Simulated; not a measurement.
A run on InGaP₂ that went wrong

Someone meant to compute InGaP₂ with r2SCAN, plane waves and PAW and wrote this input. Its settings were carried over from an input for a code that works in rydberg.

```yaml
crystal:
  lattice:
    - [2.0273717651, 1.1705036343, 6.6343427726]
    - [-2.0273717651, 1.1705036343, 6.6343427726]
    - [0.0, -2.3410072687, 6.6343427726]
  atoms:
    - { symbol: In, position: [0.500247, 0.500247, 0.500247] }
    - { symbol: Ga, position: [0.000219, 0.000219, 0.000219] }
    - { symbol: P, position: [0.119575, 0.119575, 0.119575] }
    - { symbol: P, position: [0.629958, 0.629958, 0.629958] }
basis:
  ecutwfc: 60
kpoints:
  mp_grid: { grid: [12, 12, 12] }
hamiltonian:
  xc: r2scan
scf:
  occupations: { method: gaussian, width: 0.02 }
  max_iter: 73
output:
  forces: true
  stress: true
  eigenvalues: true
```

Command:

```bash
dft run input.yaml --threads 1 --pin off --max-ram 2560MiB --backend cpu --events-out ev --progress --plain --runs-dir out
```

Output, shortened (HF is the Harris–Foulkes energy, dr2 the density residual in eV):

```text
Crystal: 4 atoms, lattice volume = 94.462 Å³
Basis set: ecut = 60 eV, 111 PW (Γ), FFT grids on a1−a3, a2−a3, a3, exchange–correlation on 60×60×72 points (64 copies of the dense FFT grid, shifted against one another)
Bands: 22, of which v1, the nominal top of the filled ones, is band 18 counted from 1 (17 counted from 0)
Symmetry: 6 space group operations
Space group: R3m (ITA 160), of the structure as read, at distance tolerance 4.6e-5 Å
k-points: 189 of 1728 (time reversal used)
PAW frozen core: In, regenerated for the run's functional (the file was generated under x = pbe(κ = 0.804, μ = 0.2195), c = pbe(β = 0.0667))
PAW frozen core: Ga, regenerated for the run's functional (the file was generated under x = pbe(κ = 0.804, μ = 0.2195), c = pbe(β = 0.0667))
PAW frozen core: P, regenerated for the run's functional (the file was generated under x = pbe(κ = 0.804, μ = 0.2195), c = pbe(β = 0.0667))
Initial density: superposition of atomic densities, corrected by the library's trained network
SCF iter   1: HF=-10480.308397 eV  Δρ=1.28e0  dr2=1.27e3  dr2_τ=7.83e0
SCF iter   2: HF=-9944.823863 eV  Δρ=3.64e-1  dr2=3.07e2  dr2_τ=3.25e2
SCF iter   3: HF=-9851.559425 eV  Δρ=8.43e-2  dr2=1.51e1  dr2_τ=3.97e-1
SCF iter   4: HF=-9849.812569 eV  Δρ=3.23e-2  dr2=1.78e0  dr2_τ=4.20e-2
   ...
SCF iter   8: HF=-9849.361954 eV  Δρ=1.82e-4  dr2=6.29e-5  dr2_τ=1.19e-6
SCF iter   9: HF=-9849.361938 eV  Δρ=3.06e-5  dr2=2.57e-6  dr2_τ=2.37e-8
SCF iter  10: F=-9849.361938 eV  HF=-9849.361938 eV  Δρ=6.37e-6  dr2=6.95e-8  dr2_τ=1.34e-9
SCF 1 converged in 10 iterations: F = -9849.361938 eV  dr2 = 6.95e-8
SCF converged after 10 iterations
Free energy (F): -9849.361938 eV
E sigma→0 (E₀):  -9849.361659 eV
Entropy (-TS):   -0.000557 eV (-0.139 meV/atom)
Fermi energy:    6.677575 eV
--- Forces (eV/Å), atoms counted from 1 ---
  atom   1  In     0.00000000     0.00000000    -0.72797776
  atom   2  Ga     0.00000000    -0.00000000     3.20412208
  atom   3  P      0.00000000     0.00000000    -8.90974597
  atom   4  P     -0.00000000    -0.00000000     6.43032506
--- Stress (GPa, compression-positive) ---
     -140.973680       0.000000       0.000000
        0.000000    -140.973680       0.000000
        0.000000       0.000000    -155.111632
  P = ⅓ Tr σ = -145.6863 GPa (-1456.863 kbar)
```

Question: The run finished without an error. What is wrong all the same?

Answer: The fault is a cutoff meant in rydberg typed as eV. A bare number is read in eV; 1 Ry is 13.606 eV. The cure is a cutoff in eV, here the recommended one.

The change to the input (which also takes the iteration limit of the reference run):

```diff
 basis:
-  ecutwfc: 60
+  ecutwfc: 500
 scf:
-  max_iter: 73
```

With the mended input the run converges and gives a pressure of -1.94 GPa, a largest force of 0.049 eV/Å, a gap on the mesh of 0.95 eV. The faulty run's energy lay 268 eV per atom higher.

Time of the mended run: 91 s on 1 thread of Oxide Virtual Turin-like Processor (Zen 5), with other jobs on the host, peak memory 0.84 GiB.